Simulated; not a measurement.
**AlAs with Zr replacing Al: field gradients at two levels of theory**

Cell: a supercell of AlAs (zinc blende type, F-43m) built from an entry of the Crystallography Open Database (COD), with the ions relaxed around the defect (PBE).

```cif
data_structure
_symmetry_space_group_name_H-M 'P 1'
_symmetry_Int_Tables_number 1
_cell_length_a 12.0084
_cell_length_b 12.0084
_cell_length_c 12.0084
_cell_angle_alpha 60.000
_cell_angle_beta 60.000
_cell_angle_gamma 60.000
_cell_volume 1224.44
loop_
_atom_site_label
_atom_site_type_symbol
_atom_site_fract_x
_atom_site_fract_y
_atom_site_fract_z
_atom_site_occupancy
Zr1 Zr 0.00000 0.00000 0.00000 1
Al2 Al 0.99892 0.99892 0.33732 1
Al3 Al 0.99892 0.99892 0.66484 1
Al4 Al 0.99892 0.33732 0.99892 1
Al5 Al 0.99920 0.33360 0.33360 1
Al6 Al 0.99892 0.33732 0.66484 1
Al7 Al 0.99892 0.66484 0.99892 1
Al8 Al 0.99892 0.66484 0.33732 1
Al9 Al 0.99989 0.66670 0.66670 1
Al10 Al 0.33732 0.99892 0.99892 1
Al11 Al 0.33360 0.99920 0.33360 1
Al12 Al 0.33732 0.99892 0.66484 1
Al13 Al 0.33360 0.33360 0.99920 1
Al14 Al 0.33360 0.33360 0.33360 1
Al15 Al 0.33361 0.33361 0.66639 1
Al16 Al 0.33732 0.66484 0.99892 1
Al17 Al 0.33361 0.66639 0.33361 1
Al18 Al 0.33361 0.66639 0.66639 1
Al19 Al 0.66484 0.99892 0.99892 1
Al20 Al 0.66484 0.99892 0.33732 1
Al21 Al 0.66670 0.99989 0.66670 1
Al22 Al 0.66484 0.33732 0.99892 1
Al23 Al 0.66639 0.33361 0.33361 1
Al24 Al 0.66639 0.33361 0.66639 1
Al25 Al 0.66670 0.66670 0.99989 1
Al26 Al 0.66639 0.66639 0.33361 1
Al27 Al 0.66670 0.66670 0.66670 1
As28 As 0.08797 0.08797 0.08797 1
As29 As 0.08371 0.08371 0.41629 1
As30 As 0.08797 0.08797 0.73610 1
As31 As 0.08371 0.41629 0.08371 1
As32 As 0.08371 0.41629 0.41629 1
As33 As 0.08373 0.41688 0.74970 1
As34 As 0.08797 0.73610 0.08797 1
As35 As 0.08373 0.74970 0.41688 1
As36 As 0.08373 0.74970 0.74970 1
As37 As 0.41629 0.08371 0.08371 1
As38 As 0.41629 0.08371 0.41629 1
As39 As 0.41688 0.08373 0.74970 1
As40 As 0.41629 0.41629 0.08371 1
As41 As 0.41671 0.41671 0.41671 1
As42 As 0.41671 0.41671 0.74986 1
As43 As 0.41688 0.74970 0.08373 1
As44 As 0.41671 0.74986 0.41671 1
As45 As 0.41688 0.74970 0.74970 1
As46 As 0.73610 0.08797 0.08797 1
As47 As 0.74970 0.08373 0.41688 1
As48 As 0.74970 0.08373 0.74970 1
As49 As 0.74970 0.41688 0.08373 1
As50 As 0.74986 0.41671 0.41671 1
As51 As 0.74970 0.41688 0.74970 1
As52 As 0.74970 0.74970 0.08373 1
As53 As 0.74970 0.74970 0.41688 1
As54 As 0.75000 0.75000 0.75000 1
```

Atoms are numbered from 1 in the order listed; like atoms form one site, named after its first atom.

First run. Method: Kohn–Sham DFT, PBE, plane waves and PAW, scalar-relativistic, collinear spin, 420 eV cutoff, Γ-centred 2×2×2 k-points, Fermi–Dirac smearing 0.01 eV. Start moments as typed (μB): 1 on each Zr, none on the rest.

| site | atom | V_zz (10²¹ V/m²) | η | m (μB) |
| --- | --- | --- | --- | --- |
| Zr | 1 | 0.00 | – | 0.14 |
| Al2 | 2 | 0.66 | 0.41 | 0.00 |
| Al5 | 5 | -0.091 | 0.00 | 0.00 |
| Al9 | 9 | -0.048 | 0.00 | 0.00 |
| Al15 | 15 | -0.063 | 0.46 | 0.00 |
| As28 | 28 | -8.93 | 0.00 | 0.00 |
| As29 | 29 | -0.20 | 0.34 | 0.00 |
| As33 | 33 | 0.31 | 0.46 | 0.00 |
| As41 | 41 | -0.069 | 0.00 | 0.00 |

Second run. The same atoms and settings, except that the functional is r2SCAN and the cutoff is 500 eV.

Task: What does the second run give?

Result: 

```tsv
site	atom	V_zz	η	change of V_zz	m (μB)
Zr	1	0.00	–	0.00	0.30
Al2	2	0.54	0.58	-0.12	0.01
Al5	5	-0.069	0.00	+0.02	0.00
Al9	9	-0.023	0.00	+0.03	0.00
Al15	15	-0.054	0.57	+0.01	0.00
As28	28	-9.51	0.00	-0.58	-0.01
As29	29	-0.47	0.55	–	0.00
As33	33	0.18	0.89	-0.13	0.00
As41	41	-0.11	0.00	-0.04	0.00
```

The largest change of V_zz along a kept axis is on As28, from -8.93 to -9.51. In per cent, |V_zz| changes by +7 on As (all sites that start above 2). Where |V_zz| stays above 0.1 and the axes keep their order, η moves most on As33, from 0.46 to 0.89. On As29 the largest principal value lies along another axis in the second run, so the two V_zz can't be compared directly. Other sites without a gradient aren't listed. The absolute magnetisation of the cell goes from 0.4 to 1.1 μB.

The defect repeats with the cell of 54 atoms, so it feels its images: sites between two images don't show the values beside a lone defect, and zeros or small values of η there can come from the images' arrangement. The relaxation keeps the site symmetry -43m of the start, so the impurity can't leave its site; a distortion that would localise the partly filled state isn't explored. The defect cell has no gap above 0.1 eV on its mesh, so the values can hang on the smearing and the k-mesh. Without spin–orbit coupling (the program notes it for Zr) the gradients can shift by some per cent, and by up to a factor of two, as the program warns. The run lost most of its start moments on Zr; a state with other moments may lie lower.
For the second run: The program didn't check the stability of this electronic state in full, so a lower one may lie near. With these PAW files V_zz is typically within 2 to 3 % of all-electron values, but misses above 10 % occur on Al.

Time and hardware: of two timed runs behind this (inputs of 54 atoms), the shorter took 6.2 min of wall time and the longer 6.3 min, on 4 threads of Arm Neoverse V1. Launch command: `dft run input.yaml --threads 4 --pin off --max-ram 10240MiB --backend cpu --events-out ev --progress --plain --runs-dir out`. The hosts were shared, and the program was a development build.
